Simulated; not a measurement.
**LaAl2Ge2 (P-3m1): equation of state**

An exercise on one series of results from a longer session: the logs are not shown, and one member is left open.

Computed with an electronic-structure code (DFT PBE, scalar-relativistic, plane waves, PAW, unless a step's input says otherwise).

1 further run of the same task is left out (it didn't finish).

## The system as given

The structure is trigonal, space group P-3m1 (No. 164). Conventional cell: a = 4.322 Å, b = 4.322 Å, c = 7.041 Å, α = 90.00°, β = 90.00°, γ = 120.00°. Around La (site symmetry -3m) lie 6 Ge at 3.14 Å and 6 Al at 3.57 Å. Al (site symmetry 3m) has 4 Ge at 2.58 to 2.59 Å as nearest neighbours. Ge (site symmetry 3m) is surrounded by 4 Al at 2.58 to 2.59 Å.

Coordinates:

```xyz
5
Lattice="4.3224 0.0000 0.0000 -2.1612 3.7433 0.0000 0.0000 0.0000 7.0415" Properties=species:S:1:pos:R:3 pbc="T T T"
La    0.0000    0.0000    0.0000
Al    0.0000    2.4955    4.4939
Al    2.1612    1.2478    2.5476
Ge    0.0000    2.4955    1.9017
Ge    2.1612    1.2478    5.1398
```

An earlier run at PBE left this cell at 22.787 Å³/atom and -0.01 GPa (8×8×4 mesh).

Volume factors to run: 0.980, 1.020, 0.960, 1.040, 1.070, 1.100, 0.945.

Set-up of the first run:

The input, input.yaml:

```yaml
crystal:
  lattice:
    - [4.293406844, 0.0, 0.0]
    - [-2.146703422, 3.7181993957, 0.0]
    - [0.0, 0.0, 6.9942275093]
  atoms:
    - { symbol: La, position: [0.0, 0.0, 0.0] }
    - { symbol: Al, position: [0.3333333333, 0.6666666667, 0.6382024214] }
    - { symbol: Al, position: [0.6666666667, 0.3333333333, 0.3617975786] }
    - { symbol: Ge, position: [0.3333333333, 0.6666666667, 0.2700736059] }
    - { symbol: Ge, position: [0.6666666667, 0.3333333333, 0.7299263941] }
basis:
  ecutwfc: 420
  ecutrho_ratio: 4
kpoints:
  mp_grid: { grid: [8, 8, 4] }
hamiltonian:
  xc: pbe
scf:
  occupations: { method: gaussian, width: 0.05 }
output:
  forces: true
  stress: true
  eigenvalues: true
relax:
  f_tol: 0.01
  max_steps: 40
  cell: { stress_tol: 0.1, fix: [volume] }
```

The run is started by

```sh
> dft run input.yaml --threads 4 --pin off --max-ram 8192MiB --backend cpu --events-out ev --progress --plain --runs-dir out
```

Among the steps run: Volume × 0.980; Volume × 1.020; Scaling the volume by 0.960; Scaling the volume by 1.040; Volume × 1.070; Volume × 1.100; Volume × 0.945.

One of the session's tables, all rows but one given; the rest of the session is left out.

It belongs to the step «Energy and pressure against volume». 

| volume (Å³/atom) | energy (meV/atom) | pressure (GPa) |
| --- | --- | --- |
| 21.533 | 15.97 | 4.32 |
| 21.875 | 8.21 | 3.00 |
| 22.331 | 1.97 | 1.42 |
| 22.787 | 0.00 | -0.01 |
| 23.242 | 1.90 | -1.29 |
| 23.698 | ? | ? |
| 24.382 | 20.99 | -3.90 |
| 25.065 | 39.99 | -5.07 |

Estimate the missing values for volume (Å³/atom) = 23.698.

Worked estimate for «energy (meV/atom)». A straight line through the neighbours (23.242, 1.90) and (24.382, 20.99) gives 1.90 + (20.99 − 1.90) × (23.698 − 23.242) / (24.382 − 23.242) = 9.54; a parabola fitted to 4 rows on both sides gives 7.55.

**Answer.** energy (meV/atom): 7.26; pressure (GPa): -2.44. In «energy (meV/atom)» the line misses by +2.28 and the parabola by +0.29.

Wall time of the runs with 5 atoms in the input, where recorded: PBE fixed-volume relaxation (7 runs), 30 to 44 s each; PBE single point, 72 s. They ran on 4 threads of Intel Xeon at 2.5 GHz (Skylake/Cascade Lake). This isn't a like-for-like benchmark. The hosts were shared with other jobs. The program was a development build.
